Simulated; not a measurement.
A 6-atom cell of CaHBr started from a crystallographic database with hydrogen sites as listed, relaxed with r2SCAN+rVV10: 3 runs in a PAW code, each a calculation of independent-particle optics. The symmetry is P4/nmm (No. 129, tetragonal); conventional cell a = 3.834 Å, c = 7.867 Å, 19.27 Å³ an atom. Ca has 4 H at 2.31 Å and 4 Br at 3.01 Å; H has 4 Ca at 2.31 Å; Br has 4 Ca at 3.01 Å. The values are computed, spin-unpolarised, and not measurements.

```xyz
6
Lattice="3.8342 0.0000 0.0000 0.0000 3.8342 0.0000 0.0000 0.0000 7.8668" Properties=species:S:1:pos:R:3 pbc="T T T"
Ca    0.0000    1.9171    1.2884
Ca    1.9171    0.0000    6.5784
H     0.0000    0.0000    0.0000
H     1.9171    1.9171    0.0000
Br    0.0000    1.9171    5.2701
Br    1.9171    0.0000    2.5967
```

On meshes this coarse, single peaks can be features of the mesh. No local fields, no excitons; the zone sum runs over the cells of the mesh, and ε∞ includes the bands left out of the spectrum. Up to four peaks are listed, those above 15 % of the tallest and inside the complete range; the four can differ from row to row.

```json
{"functional": "PBE", "k mesh": "6×6×4", "broadening (eV)": "0.1", "scissors (eV)": "0.00", "range (eV)": "0–18", "direct gap on the mesh before scissors (eV)": "3.90", "ε∞ xx": "4.33", "ε∞ yy": "4.33", "ε∞ zz": "4.30", "complete up to (eV)": "18.0", "tallest peaks of mean ε₂ (eV)": "5.35 6.40 6.90 7.30"}
{"functional": "r2SCAN", "k mesh": "6×6×4", "broadening (eV)": "0.1", "scissors (eV)": "0.00", "range (eV)": "0–18", "direct gap on the mesh before scissors (eV)": "4.45", "ε∞ xx": "3.90", "ε∞ yy": "3.90", "ε∞ zz": "3.86", "complete up to (eV)": "18.0", "tallest peaks of mean ε₂ (eV)": "5.90 7.00 7.60 8.65"}
{"functional": "PBE", "k mesh": "6×6×4", "broadening (eV)": "0.1", "scissors (eV)": "1.29 (to HSE06)", "range (eV)": "0–18", "direct gap on the mesh before scissors (eV)": "3.90", "ε∞ xx": "3.85", "ε∞ yy": "3.85", "ε∞ zz": "3.80", "complete up to (eV)": "18.0", "tallest peaks of mean ε₂ (eV)": "6.60 7.70 8.20 8.60"}
```

Spin-orbit coupling is left out.

Time and hardware: 3 timed runs behind this (inputs of 6 atoms) took 30 to 51 s of wall time each, on 2 threads of AMD EPYC 7R13 (Zen 3). Launch command: `dft run input.yaml --threads 2 --pin off --max-ram 20275MiB --backend cpu --events-out ev --progress --plain --runs-dir out`. The hosts were shared with other jobs. The program was a development build.
